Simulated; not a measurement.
# RbClO3: properties at the relaxed cell

An exercise on one series of results from a longer session: the logs are not shown, and one member is left open.

Program: an electronic-structure code. Level of theory: DFT PBE, scalar-relativistic, plane waves, PAW. These are calculated values, not measurements.

1 further run of the same task is left out (set aside as unsound or not needed).

**Starting point**

Symmetry: R3m, No. 160, trigonal system. Conventional cell: a = 6.065 Å, b = 6.065 Å, c = 9.397 Å, α = 90.00°, β = 90.00°, γ = 120.00°. Around Rb (site symmetry 3m) lie 9 O at 3.06 to 3.18 Å. Around Cl (site symmetry 3m) lie 3 O at 1.51 Å. O (site symmetry m) has 1 Cl at 1.51 Å as nearest neighbours.

Structure file:

```cif
data_structure
_symmetry_space_group_name_H-M 'R3m:H'
_symmetry_Int_Tables_number 160
_cell_length_a 6.0651
_cell_length_b 6.0651
_cell_length_c 9.3973
_cell_angle_alpha 90.000
_cell_angle_beta 90.000
_cell_angle_gamma 120.000
_cell_volume 299.37
loop_
_atom_site_label
_atom_site_type_symbol
_atom_site_symmetry_multiplicity
_atom_site_Wyckoff_symbol
_atom_site_fract_x
_atom_site_fract_y
_atom_site_fract_z
_atom_site_occupancy
Rb1 Rb 3 a 0.33333 0.66667 0.64313 1
Cl1 Cl 3 a 0.33333 0.66667 0.13293 1
O1 O 9 b 0.46695 0.53305 0.07279 1
```

This cell was relaxed beforehand with the same method: volume 19.96 Å³/atom, gap on the mesh 5.32 eV.

The first run:

Input file input.yaml:

```yaml
crystal:
  lattice:
    - [3.0325541226, 1.750845939, 3.1324169948]
    - [-3.0325541226, 1.750845939, 3.1324169948]
    - [0.0, -3.501691878, 3.1324169948]
  atoms:
    - { symbol: Rb, position: [-0.0235392427, -0.0235392427, -0.0235392427] }
    - { symbol: Cl, position: [0.4662629565, 0.4662629565, 0.4662629565] }
    - { symbol: O, position: [0.5397421751, 0.1388919361, 0.5397421751] }
    - { symbol: O, position: [0.5397421751, 0.5397421751, 0.1388919361] }
    - { symbol: O, position: [0.1388919361, 0.5397421751, 0.5397421751] }
basis:
  ecutwfc: 500
kpoints:
  mp_grid: { grid: [6, 6, 6] }
  band_path:
    path:
      - [[0.0, 0.0, 0.0], [0.5, 0.5, 0.5], [0.62505434, 0.37494566, 0.5]]
      - [[0.5, -0.37494566, 0.37494566], [0.5, 0.0, 0.0], [0.0, 0.0, 0.0], [0.43747283, -0.43747283, 0.0]]
      - [[0.56252717, 0.0, 0.43747283], [0.5, 0.0, 0.5], [0.0, 0.0, 0.0]]
    npoints: 14
hamiltonian:
  xc: r2scan
scf:
  occupations: { method: gaussian, width: 0.02 }
  n_extra_bands: 12
output:
  forces: true
  stress: true
  eigenvalues: true
  populations: true
  dos: { projected: true, de: 0.02, nscf_kmesh: { grid: [9, 9, 9] } }
  bader: true
  write_density: true
  write_potential: true
  elf: true
  volumetric_format: npy
```

Launch:

```console
$ dft run input.yaml --threads 1 --pin off --max-ram 2560MiB --backend cpu --events-out ev --progress --plain --runs-dir out
```

Steps of the session up to this table: Level of theory: r2SCAN; Band edges anywhere in the zone (r2SCAN); Levels beside the edges (r2SCAN); The same geometry with PBE with spin-orbit coupling; Seeking the band edges over the whole zone (PBE with spin-orbit coupling); Eigenvalues a small step from each edge (PBE with spin-orbit coupling); Level of theory: LDA.

One table of the session follows, with a row left open; its other results are not shown here.

| level | gap (eV) | pressure (GPa) |
| --- | --- | --- |
| PBE | 5.32 | 0.0 |
| r2SCAN | 5.76 | -2.9 |
| PBE with spin-orbit coupling | ? | ? |
| LDA | 5.19 | -4.5 |

Estimate the missing values for PBE with spin-orbit coupling.

As computed: gap (eV): 5.30; pressure (GPa): 0.0. In the column «gap (eV)» it lies between LDA (5.19) and PBE (5.32).

All at the geometry relaxed with the first.

Run times: 9 of the runs behind this (inputs of 5 atoms) took 2.1 to 65 s of wall time each (median 39 s), on one thread of Intel Xeon 6975P-C (Granite Rapids). Among them: PBE single point with spin-orbit coupling, 43 s; LDA single point, 49 s; PBE cell relaxation, 59 s; r2SCAN single point, 65 s. The times give a sense of scale, and aren't a controlled comparison. The hosts were shared with other jobs. The program was a development build.
